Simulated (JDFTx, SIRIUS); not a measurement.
This is a calculation of YN for JDFTx 1.7.0 (patched build). Atoms were shifted at random by some hundredths of an Å from the given cell, which wasn't relaxed again for these runs. 

The input YN.in:

```
lattice \
    0.0000000000     4.6080971549     4.6080971549 \
    4.6080971549     0.0000000000     4.6080971549 \
    4.6080971549     4.6080971549     0.0000000000
coords-type Lattice
ion Y      0.0119270000    -0.0177810000     0.0177320000 1
ion N      0.4902740000     0.5050990000     0.5082670000 1

ion-species pseudo/Y.upf
ion-species pseudo/N.upf
elec-cutoff 42 336
elec-ex-corr gga-PBEsol
kpoint-folding 9 9 9
elec-smearing Fermi 0.0018374661
elec-n-bands 14
electronic-SCF nIterations 100 energyDiffThreshold 1e-09
electronic-minimize nIterations 30 energyDiffThreshold 1e-7
converge-empty-states yes
forces-output-coords Cartesian

dump-name run.$VAR
dump End Ecomponents EigStats BandEigs Kpoints Forces Stress
```

Potentials or basis: PseudoDojo-SR-PBEsol-0.4.1-standard with smoothed tails.

The run is started by

```sh
$ jdftx -c 1 -i YN.in -o YN.out
```

Question: Set up the same calculation for SIRIUS 7.10.0. Potentials or basis there: PseudoDojo 0.4.1 PBEsol standard (scalar relativistic), cutoff 1152 eV.

Answer: As run (cutoffs and basis follow the program's own potentials, and thresholds, step limits or extra output files can differ):

Contents of sirius.json:

```json
{
  "control": {
    "processing_unit": "cpu",
    "verbosity": 2,
    "num_bands_to_print": 15,
    "print_forces": true,
    "print_stress": true
  },
  "parameters": {
    "electronic_structure_method": "pseudopotential",
    "xc_functionals": ["XC_GGA_X_PBE_SOL", "XC_GGA_C_PBE_SOL"],
    "gk_cutoff": 9.2,
    "pw_cutoff": 18.4,
    "ngridk": [9, 9, 9],
    "shiftk": [0, 0, 0],
    "smearing": "fermi_dirac",
    "smearing_width": 0.0018374661,
    "num_bands": 15,
    "num_mag_dims": 0,
    "num_dft_iter": 100,
    "energy_tol": 1e-08,
    "density_tol": 1e-06
  },
  "iterative_solver": {
    "type": "davidson",
    "min_tolerance": 1e-09,
    "tolerance_scale": [0.1, 0.25]
  },
  "mixer": {
    "type": "anderson",
    "beta": 0.7,
    "max_history": 8
  },
  "settings": {
    "tol_ne": 1e-10,
    "pseudo_grid_cutoff": 6.5
  },
  "unit_cell": {
    "lattice_vectors": [
      [0.0, 4.6080971549, 4.6080971549],
      [4.6080971549, 0.0, 4.6080971549],
      [4.6080971549, 4.6080971549, 0.0]
    ],
    "atom_coordinate_units": "lattice",
    "atom_types": ["Y", "N"],
    "atom_files": {
      "Y": "Y.json",
      "N": "N.json"
    },
    "atoms": {
      "Y": [
        [0.011927, -0.017781, 0.017732]
      ],
      "N": [
        [0.490274, 0.505099, 0.508267]
      ]
    }
  }
}
```

Potentials or basis: PseudoDojo 0.4.1 PBEsol standard (scalar relativistic).

Run with:

```console
$ upf_to_json Y.upf
$ upf_to_json N.upf
$ OMP_NUM_THREADS=1 sirius.scf --input=sirius.json --output=out.json --task=0
```

Both were run:

|  | JDFTx | SIRIUS |
| --- | --- | --- |
| Pressure | -1.9 GPa | -1.9 GPa |
| Largest force | 0.149 eV/Å | 0.149 eV/Å |
| Energy over the undisturbed cell | 2.4 meV/atom | 2.4 meV/atom |

Pressure is positive in compression.

Wall-clock, with 2 atoms in the input: PBEsol single point in JDFTx, 3.8 min on one thread of AMD EPYC 9R45 (Zen 5). Time covers all that its run computed. The hosts were shared with other jobs, which can slow a run.
